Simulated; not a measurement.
Nuclear-site quantities of ZrCl as the cell is scaled

```
Zr Cl
1.0
     1.70500    0.98438    8.88667
    -1.70500    0.98438    8.88667
     0.00000   -1.96876    8.88667
Zr Cl
2 2
Direct
  0.12760 0.12760 0.12760
  0.87240 0.87240 0.87240
  0.37080 0.37080 0.37080
  0.62920 0.62920 0.62920
```

Atoms are numbered in the order listed.

The cell comes from COD entry 1530903, which wasn't checked; take it as a given geometry.

All numbers below come from DFT, LDA, all-electron PAW with datasets made for the crystal, scalar-relativistic.

Sampling and basis: a Γ-centred 9×9×9 k mesh, Fermi–Dirac smearing of 0.02 eV, cutoff 240 eV (chosen by the program for this cell), no spin polarisation.

The contact density is the mean electron density over the nuclear volume; its changes follow the s electrons' response to bonding and compression. Changes below are taken from the unscaled cell, where it is 488447 e/Å³ at Zr1, 23936.1 e/Å³ at Cl3.

The datasets are made afresh for each cell, so very small changes are uncertain.

(1) Does compression raise or lower the contact density at Zr1?

(2) Tabulate the changes with volume.

## Answers

(1) It raises it, by 2.80 e/Å³ over the whole range.

(2) 
```
V/V(cell)  P (GPa)  Δρ(0) Zr1 (e/Å³)  Δρ(0) Cl3 (e/Å³)
   0.9400     -1.0              1.42              0.03
   0.9600     -2.7              0.94              0.02
   0.9800     -4.3              0.47              0.01
   0.9900     -5.0              0.23              0.00
   1.0000     -5.6              0.00              0.00
   1.0100     -6.3             -0.24              0.00
   1.0200     -6.9             -0.47             -0.01
   1.0400     -8.0             -0.93             -0.02
   1.0600     -9.0             -1.38             -0.03
```

Run times: 9 timed runs behind this (inputs of 4 atoms) took 8.4 to 35 s of wall time each (median 15 s), on one thread of AMD EPYC 9R45 (Zen 5) or Arm Neoverse V1. Launch command: `dft run input.yaml --threads 1 --pin off --max-ram 4096MiB --backend cpu --events-out ev --progress --plain --runs-dir out`. The hosts were shared with other jobs. The program was a development build.
